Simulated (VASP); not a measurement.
K2LiAlH6:

```
CELL_PARAMETERS angstrom
0.00000 3.91493 3.91493
3.91493 0.00000 3.91493
3.91493 3.91493 0.00000
ATOMIC_POSITIONS crystal
K 0.75000 0.75000 0.75000
K 0.25000 0.25000 0.25000
Li 0.50000 0.50000 0.50000
Al 0.00000 0.00000 0.00000
H 0.77144 0.22856 0.22856
H 0.77144 0.22856 0.77144
H 0.22856 0.77144 0.77144
H 0.22856 0.77144 0.22856
H 0.22856 0.22856 0.77144
H 0.77144 0.77144 0.22856
```

The cell comes from a database or a generator and needn't be the stable form of this composition.

| Property | Result |
| --- | --- |
| Program | VASP 6.6.1 |
| Task | relaxation of cell and atoms |
| Functional | PBE |
| Dispersion | D3(BJ) |
| Potentials or basis | VASP PAW PBE potentials, release 64 (K_sv, Li_sv, Al, H) |
| Cutoff | 600 eV |
| k mesh | 6 × 6 × 6 |
| Occupations | gaussian, width 0.02 eV |
| Spin | no spin polarisation |

At the start: pressure -1.7 GPa; volume 12.00 Å³/atom.

Q: How do energy, volume and symmetry change on relaxing?

A: Over 6 steps the energy falls by 3.9 meV/atom and the volume is 11.32 Å³/atom (-5.7 %); space group Fm-3m (No. 225, to 0.05 Å).

The path:
```csv
step,energy change (eV),largest force (eV/Å),pressure (GPa),volume (Å³)
1,0.0000,0.0037,-1.75,120.01
2,-0.0199,0.0525,-1.07,117.75
3,-0.0305,0.1341,-0.05,114.69
4,-0.0359,0.0797,-0.03,114.09
5,-0.0388,0.0138,-0.01,113.05
6,-0.0389,0.0010,-0.01,113.19
```

Final structure:
```yaml
crystal:
  lattice:
    - [0.00000, 3.83942, 3.83942]
    - [3.83942, 0.00000, 3.83942]
    - [3.83942, 3.83942, 0.00000]
  atoms:
    - { symbol: K, position: [0.75000, 0.75000, 0.75000] }
    - { symbol: K, position: [0.25000, 0.25000, 0.25000] }
    - { symbol: Li, position: [0.50000, 0.50000, 0.50000] }
    - { symbol: Al, position: [0.00000, 0.00000, 0.00000] }
    - { symbol: H, position: [0.76884, 0.23116, 0.23116] }
    - { symbol: H, position: [0.76884, 0.23116, 0.76884] }
    - { symbol: H, position: [0.23116, 0.76884, 0.76884] }
    - { symbol: H, position: [0.23116, 0.76884, 0.23116] }
    - { symbol: H, position: [0.23116, 0.23116, 0.76884] }
    - { symbol: H, position: [0.76884, 0.76884, 0.23116] }
```

Caveat: the cutoff is under 1.25 times the usual one of these potentials, so pressure, stress and relaxed cells hold a basis-set (Pulay) error.

Time and hardware: the PBE+D3(BJ) cell relaxation behind this (10 atoms in its input) took 11 min of wall time on one MPI rank of Intel Xeon Platinum 8488C (Sapphire Rapids). Command: `mpirun -np 1 vasp_std > vasp.out`. The host was shared, so the time is rough.
